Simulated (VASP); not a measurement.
# Ni (Fm-3m) in VASP: further runs

Runs on Ni. Level: PBE. Tasks: relaxation of cell and atoms.

All numbers are computed with VASP 6.6.1; they aren't measurements. Logs are shortened: lines on timing, memory, paths and dates and some standing lists are left out, and cuts for length are marked.

## (1) Starting point

The structure is cubic, space group Fm-3m (No. 225). Conventional cell: a = 3.524 Å, b = 3.524 Å, c = 3.524 Å, α = 90.00°, β = 90.00°, γ = 90.00°. Ni (site symmetry m-3m) has 12 Ni at 2.49 Å as nearest neighbours.

## (2) Relaxation of cell and atoms, PBE

The input, INCAR:

```
ALGO = Normal
EDIFF = 1E-7
EDIFFG = -0.002
ENCUT = 520
GGA = PE
IBRION = 2
ISIF = 3
ISMEAR = 0
LASPH = True
LCHARG = False
LREAL = False
LWAVE = False
NELM = 60
NSW = 80
PREC = Accurate
SIGMA = 0.1
```

The input, KPOINTS:

```
k-points
0
Gamma
  20 20 20
```

The input, POSCAR:

```
Ni
1.0
    0.0000000000      1.7619350000      1.7619350000
    1.7619350000      0.0000000000      1.7619350000
    1.7619350000      1.7619350000      0.0000000000
Ni
1
Direct
    0.0000000000      0.0000000000      0.0000000000
```

Potentials or basis: VASP PAW PBE potentials, release 64 (Ni).

Launch:

```sh
> cat potpaw_PBE.64/Ni/POTCAR > POTCAR
> mpirun -np 1 vasp_std > vasp.out
```

OUTCAR:

```text
EDIFF = 1E-7
   EDIFFG = -0.002
   ENCUT = 520
   GGA = PE
   IBRION = 2
   ISIF = 3
   ISMEAR = 0
   LASPH = True
   LREAL = False
   NELM = 60
   NSW = 80
   PREC = Accurate

 ion  position               nearest neighbor table
   1  0.000  0.000  0.000-

  LATTYP: Found a face centered cubic cell.
 ALAT       =     3.5238700000

  Lattice vectors:

 A1 = (   0.0000000000,   1.7619350000,   1.7619350000)
 A2 = (   1.7619350000,   0.0000000000,   1.7619350000)
 A3 = (   1.7619350000,   1.7619350000,   0.0000000000)

Analysis of symmetry for initial positions (statically):
=====================================================================
 Subroutine PRICEL returns:
 Original cell was already a primitive cell.

 Routine SETGRP: Setting up the symmetry group for a
 face centered cubic supercell.

 Subroutine GETGRP returns: Found 48 space group operations
 (whereof 48 operations were pure point group operations)
 out of a pool of 48 trial point group operations.

The static configuration has the point symmetry O_h .

Analysis of symmetry for dynamics (positions and initial velocities):
=====================================================================
 Subroutine PRICEL returns:
 Original cell was already a primitive cell.

 Routine SETGRP: Setting up the symmetry group for a
 face centered cubic supercell.

 Subroutine GETGRP returns: Found 48 space group operations
 (whereof 48 operations were pure point group operations)
 out of a pool of 48 trial point group operations.

The dynamic configuration has the point symmetry O_h .

 Subroutine INISYM returns: Found 48 space group operations
 (whereof 48 operations are pure point group operations),
 and found     1 'primitive' translations

----------------------------------------------------------------------------------------

                                     Primitive cell

  volume of cell :      10.9396

  direct lattice vectors                    reciprocal lattice vectors
     0.000000000  1.761935000  1.761935000    -0.283778914  0.283778914  0.283778914
     1.761935000  0.000000000  1.761935000     0.283778914 -0.283778914  0.283778914
     1.761935000  1.761935000  0.000000000     0.283778914  0.283778914 -0.283778914

  length of vectors
     2.491752373  2.491752373  2.491752373     0.491519496  0.491519496  0.491519496

  position of ions in fractional coordinates (direct lattice)
     0.000000000  0.000000000  0.000000000

  ion indices of the primitive-cell ions
   primitive index   ion index
                 1           1

----------------------------------------------------------------------------------------

 KPOINTS: k-points

Automatic generation of k-mesh.
 Grid dimensions read from file:
 generate k-points for:   20   20   20

 Generating k-lattice:

  Cartesian coordinates                     Fractional coordinates (reciprocal lattice)
    -0.014188946  0.014188946  0.014188946     0.050000000  0.000000000  0.000000000
     0.014188946 -0.014188946  0.014188946     0.000000000  0.050000000  0.000000000
     0.014188946  0.014188946 -0.014188946     0.000000000  0.000000000  0.050000000

  Length of vectors
     0.024575975  0.024575975  0.024575975

  Shift w.r.t. Gamma in fractional coordinates (k-lattice)
     0.000000000  0.000000000  0.000000000

 Subroutine IBZKPT returns following result:
 ===========================================

 Found    256 irreducible k-points:

 Following reciprocal coordinates:
            Coordinates               Weight
  0.000000  0.000000  0.000000      1.000000
  0.050000  0.000000  0.000000      8.000000
  0.100000  0.000000  0.000000      8.000000
  0.150000  0.000000  0.000000      8.000000
  0.200000  0.000000  0.000000      8.000000
  0.250000  0.000000  0.000000      8.000000
[... 16 lines left out ...]
 -0.400000  0.050000  0.000000     24.000000
 -0.350000  0.050000  0.000000     24.000000
 [... further k-points ...]
   k-points           NKPTS =    256   k-points in BZ     NKDIM =    256   number of bands    NBANDS=      9
   number of dos      NEDOS =    301   number of ions     NIONS =      1
   total plane-waves  NPLWV =   8000
   dimension x,y,z NGX =    20 NGY =   20 NGZ =   20
   dimension x,y,z NGXF=    40 NGYF=   40 NGZF=   40
   ions per type =               1
   NGX,Y,Z   is equivalent  to a cutoff of  13.34, 13.34, 13.34 a.u.
   NGXF,Y,Z  is equivalent  to a cutoff of  26.69, 26.69, 26.69 a.u.
 SYSTEM =  unknown system
   PREC   = accura    normal or accurate (medium, high low for compatibility)
   ISTART =      0    job   : 0-new  1-cont  2-samecut
   ICHARG =      2    charge: 1-file 2-atom 10-const
   ISPIN  =      1    spin polarized calculation?
   LNONCOLLINEAR =      F non collinear calculations
   LSORBIT =      F    spin-orbit coupling
   LASPH  =      T    aspherical Exc in radial PAW
   ENCUT  =  520.0 eV  38.22 Ry    6.18 a.u.   4.63  4.63  4.63*2*pi/ulx,y,z
   NELM   =     60;   NELMIN=  2; NELMDL= -5     # of ELM steps
   EDIFF  = 0.1E-06   stopping-criterion for ELM
   LREAL  =      F    real-space projection
   EDIFFG = -.2E-02   stopping-criterion for IOM
   NSW    =     80    number of steps for IOM
   IBRION =      2    ionic relax: 0-MD 1-quasi-New 2-CG
   NFREE  =      1    steps in history (QN), initial steepest desc. (CG)
   ISIF   =      3    stress and relaxation
   ISYM   =      2    0-nonsym 1-usesym 2-fastsym
   POTIM  = 0.5000    time-step for ionic-motion
   TEBEG  =    0.0;   TEEND  =   0.0 temperature during run
   PSTRESS=    0.0 pullay stress
   NELECT =      10.0000    total number of electrons
   NUPDOWN=      -1.0000    fix difference up-down
   EMIN   =  10.00;   EMAX   =-10.00  energy-range for DOS
   EFERMI =   0.00;   METHOD = LEGACY
   ISMEAR =     0;   SIGMA  =   0.10  broadening in eV -4-tet -1-fermi 0-gaus
   EFERMI_NEDOS =   21; number of points for ismear=-14 and -15
   IALGO  =     38    algorithm
   IMIX   =      4    mixing-type and parameters
     AMIX     =   0.40;   BMIX     =  1.00
     AMIX_MAG =   1.60;   BMIX_MAG =  1.00
  volume/ion in A,a.u.               =      10.94        73.82
  Fermi-wavevector in a.u.,A,eV,Ry     =   1.588821  3.002436 34.345893  2.524352
  Thomas-Fermi vector in A             =   2.687765
   LORBIT       =      0    0 simple, 1 ext, 2 COOP (PROOUT), +10 PAW based schemes
   GGA     = PE    functional components
   LHFCALC =     F    Hartree Fock is set to
   AEXX    =    0.0000 exact exchange contribution
   IVDW    =     0    specifies the selected vdW correction
   LEPSILON=     F    determine dielectric tensor
   LRPA    =     F    only Hartree local field effects (RPA)
 conjugate gradient relaxation of ions
 non-spin polarized calculation
 Gauss-broadening in eV      SIGMA  =   0.10
  energy-cutoff  :      520.00
  volume of cell :       10.94
 maximum number of plane-waves:       306
   NGX =  9   NGY =  9   NGZ =  9

--------------------------------------- Ionic step        1  -------------------------------------------

 number of electron      10.0000010 magnetization

 Free energy of the ion-electron system (eV)
  ---------------------------------------------------
  ext. energy  EPLUGINS =         0.00000000
  ---------------------------------------------------
  free energy    TOTEN  =        -5.42277243 eV

  energy without entropy =       -5.40352001  energy(sigma->0) =       -5.41314622

------------------------ aborting loop because EDIFF is reached ----------------------------------------

  FORCE on cell =-STRESS in cart. coord.  units (eV):
  Direction    XX          YY          ZZ          XY          YZ          ZX
  --------------------------------------------------------------------------------------
  -------------------------------------------------------------------------------------
  Total       -0.1403242     -0.1403242     -0.1403242     -0.0000000     -0.0000000     -0.0000000
  in kB      -20.5515027    -20.5515027    -20.5515027     -0.0000000     -0.0000000     -0.0000000
  external PRESSURE =     -20.5515027 kB  Pullay stress =       0.0000000 kB

 VOLUME and BASIS-vectors are now :
 -----------------------------------------------------------------------------
  energy-cutoff  :      520.00
  volume of cell :       10.94
      direct lattice vectors                 reciprocal lattice vectors
     0.000000000  1.761935000  1.761935000    -0.283778914  0.283778914  0.283778914
     1.761935000  0.000000000  1.761935000     0.283778914 -0.283778914  0.283778914
     1.761935000  1.761935000  0.000000000     0.283778914  0.283778914 -0.283778914
[... 36 lines left out ...]
 POSITION                                       TOTAL-FORCE (eV/Angst)
 -----------------------------------------------------------------------------------
      0.00000      0.00000      0.00000         0.000000      0.000000      0.000000
 -----------------------------------------------------------------------------------
    total drift:                                0.000000      0.000000      0.000000

  FREE ENERGIE OF THE ION-ELECTRON SYSTEM (eV)
  ---------------------------------------------------
  free  energy   TOTEN  =        -5.4229191533 eV

  energy  without entropy=       -5.4041353707  energy(sigma->0) =       -5.41352726

--------------------------------------- Ionic step        3  -------------------------------------------

 number of electron      10.0000008 magnetization

 Free energy of the ion-electron system (eV)
  ---------------------------------------------------
  ext. energy  EPLUGINS =         0.00000000
  ---------------------------------------------------
  free energy    TOTEN  =        -5.42354610 eV

  energy without entropy =       -5.40454347  energy(sigma->0) =       -5.41404478

 E-fermi :   9.2549     XC(G=0): -13.2855

 val. band max:        9.2512159152   @ k =  -0.4000   0.3500   0.1000
 cond. band min:       9.2578632634   @ k =  -0.4500   0.3000   0.0000
 fundamental gap:      0.0066473482
 Fermi energy:         9.2548591749

 k-point     1 :       0.0000    0.0000    0.0000
  band No.  band energies     occupation
      1       0.3872      2.00000
      2       7.4002      2.00000
      3       7.4002      2.00000
      4       7.4002      2.00000
      5       8.5062      2.00000
      6       8.5062      2.00000
      7      33.1395      0.00000
      8      37.1152      0.00000
      9      37.1152      0.00000

 k-point     2 :       0.0500    0.0000    0.0000
  band No.  band energies     occupation
      1       0.4856      2.00000
      2       7.3728      2.00000
      3       7.4229      2.00000
      4       7.4229      2.00000
      5       8.4962      2.00000
      6       8.4962      2.00000
      7      32.8654      0.00000
      8      35.7502      0.00000
      9      36.8804      0.00000
[... 253 lines left out ...]
 k-point    24 :      -0.3500    0.0500    0.0000
  band No.  band energies     occupation
      1       4.3644      2.00000
      2       7.4245      2.00000
      3       7.4639      2.00000
      4       7.4849      2.00000
      5       8.9085      2.00000
      6       9.2400      1.16665
      7      18.7628      0.00000
      8      31.1809      0.00000
      9      33.5785      0.00000

 [... further k-points ...]
[... 5 lines left out ...]
  --------------------------------------------------------------------------------------
  -------------------------------------------------------------------------------------
  Total        0.0016640      0.0016640      0.0016640      0.0000000      0.0000000      0.0000000
  in kB        0.2463548      0.2463548      0.2463548      0.0000000      0.0000000      0.0000000
  external PRESSURE =       0.2463548 kB  Pullay stress =       0.0000000 kB

 VOLUME and BASIS-vectors are now :
 -----------------------------------------------------------------------------
  energy-cutoff  :      520.00
  volume of cell :       10.82
      direct lattice vectors                 reciprocal lattice vectors
    -0.000000000  1.755586322  1.755586322    -0.284805135  0.284805135  0.284805135
     1.755586322  0.000000000  1.755586322     0.284805135 -0.284805135  0.284805135
     1.755586322  1.755586322 -0.000000000     0.284805135  0.284805135 -0.284805135

 POSITION                                       TOTAL-FORCE (eV/Angst)
 -----------------------------------------------------------------------------------
      0.00000      0.00000      0.00000         0.000000      0.000000      0.000000
 -----------------------------------------------------------------------------------
    total drift:                                0.000000     -0.000000      0.000000

  FREE ENERGIE OF THE ION-ELECTRON SYSTEM (eV)
  ---------------------------------------------------
  free  energy   TOTEN  =        -5.4235460965 eV

  energy  without entropy=       -5.4045434725  energy(sigma->0) =       -5.41404478

 reached required accuracy - stopping structural energy minimisation
```

Wall time 46 s (1 thread of Intel Xeon Platinum 8259CL at 2.50GHz (Skylake/Cascade Lake), shared host); peak memory 0.15 GiB.

What came out:

```yaml
Free_energy: -5.4235 eV
Relaxed_volume: 10.82 Å³/atom
Relaxed_cell: a = 2.483 Å, b = 2.483 Å, c = 2.483 Å, α = 60.00°, β = 60.00°, γ = 60.00°
Space_group_after_relaxing_to_0.05_Å: Fm-3m (No. 225)
Energy_gained_by_relaxing: 0.8 meV/atom
Ionic_steps: 3
Pressure_after_relaxing: 0.0 GPa
Band_gap_on_the_k_mesh: none (metal or under the smearing width)
```

Step by step:
```tsv
step	energy change (eV)	largest force (eV/Å)	pressure (GPa)	volume (Å³)
1	0.0000	0.0000	-2.06	10.94
2	-0.0001	0.0000	1.98	10.72
3	-0.0008	0.0000	0.02	10.82
```

Final structure:
```xyz
1
Lattice="0.0000 1.7556 1.7556 1.7556 0.0000 1.7556 1.7556 1.7556 0.0000" Properties=species:S:1:pos:R:3 pbc="T T T"
Ni    0.0000    0.0000    0.0000
```

Caveat: the run has no spin polarisation. Spin polarisation is off, so any magnetic state and its effect on volume and gap are missing.

## (3) Relaxation of cell and atoms, PBE

This run uses another cell than the first one, of 10.82 Å³/atom, 0.989 times its volume.

INCAR is that of step 2.

KPOINTS is that of step 2.

The input, POSCAR:

```
Ni                                      
1.0
   -0.0000000000      1.7555863218      1.7555863218
    1.7555863218      0.0000000000      1.7555863218
    1.7555863218      1.7555863218     -0.0000000000
  Ni            
     1
Direct
     0.0000000000000000    0.0000000000000000    0.0000000000000000
```

Potentials or basis: VASP PAW PBE potentials, release 64 (Ni).

Launch:

```sh
> cat potpaw_PBE.64/Ni/POTCAR > POTCAR
> mpirun -np 1 vasp_std > vasp.out
```

It took 42 s on 1 thread of Intel Xeon Platinum 8259CL at 2.50GHz (Skylake/Cascade Lake), shared host; peak memory 0.14 GiB.

The run converged. Its results:

```
Free energy                            : -5.4235 eV
Relaxed volume                         : 10.82 Å³/atom
Relaxed cell                           : a = 2.483 Å, b = 2.483 Å, c = 2.483 Å, α = 60.00°, β = 60.00°, γ = 60.00°
Space group after relaxing (to 0.05 Å) : Fm-3m (No. 225)
Energy gained by relaxing              : 0.0 meV/atom
Ionic steps                            : 3
Pressure after relaxing                : 0.0 GPa
Band gap on the k mesh                 : none (metal or under the smearing width)
```

Final structure:
```yaml
crystal:
  lattice:
    - [0.00000, 1.75571, 1.75571]
    - [1.75571, 0.00000, 1.75571]
    - [1.75571, 1.75571, 0.00000]
  atoms:
    - { symbol: Ni, position: [0.00000, 0.00000, 0.00000] }
```

Levels at points of the mesh, in eV from the Fermi level:
```
           k point  band 2  band 3  band 4  band 5  band 6  band 7  band 8  band 9
(0.00, 0.00, 0.00)   -1.85   -1.85   -1.85   -0.75   -0.75   23.88   27.86   27.86
(0.50, 0.00, 0.00)   -1.90   -1.90   -0.14   -0.01   -0.01    6.12   22.38   25.01
(0.50, 0.50, 0.00)   -3.70   -0.02    0.18    0.18    2.63    9.59   15.08   15.08
```

Caveat: the run has no spin polarisation. Spin polarisation is off, so any magnetic state and its effect on volume and gap are missing.
